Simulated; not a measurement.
PbI2: the effect of functional

The system is PbI2.

```
Pb I
1.0
     4.55500    0.00000    0.00000
    -2.27750    3.94475    0.00000
     0.00000    0.00000    6.97700
Pb I
1 2
Direct
  0.00000 0.00000 0.00000
  0.66667 0.33333 0.73500
  0.33333 0.66667 0.26500
```

Alike in all runs:

| Property | Result |
| --- | --- |
| Program | unnamed code |
| Task | band structure |
| Potentials or basis | all-electron LAPW, scalar-relativistic |
| Cutoff | 163 eV (chosen from the basis error) |
| Basis error allowed | 0.002 eV/atom |
| k mesh | 7 × 7 × 4 |
| Occupations | fermi-dirac, width 0.05 eV |
| Spin | no spin polarisation |

```csv
functional,gap on the mesh (eV),pressure (GPa),largest force (eV/Å)
LDA,?,?,?
PBEsol,2.12,0.1,0.01
r2SCAN,2.61,1.3,0.12
```

Q: What does the run with functional LDA give?

A: gap on the mesh 2.03 eV; pressure -1.0 GPa; largest force 0.07 eV/Å.

Caveats: spin-orbit coupling is left out, which as a rule narrows the gap of such compounds by several tenths of an eV; this functional lacks dispersion, which binds the layers, so the pressure and a relaxed spacing across them are unreliable (some runs).

Runs at the PBE level aren't shown here.

Wall-clock times with 3 atoms in the input: PBEsol band structure, 22 s; LDA band structure, 22 s; r2SCAN band structure, 26 s. They ran on 2 threads of Arm Neoverse V1. Each time covers all that its run computed. The hosts were shared, and the program was a development build.
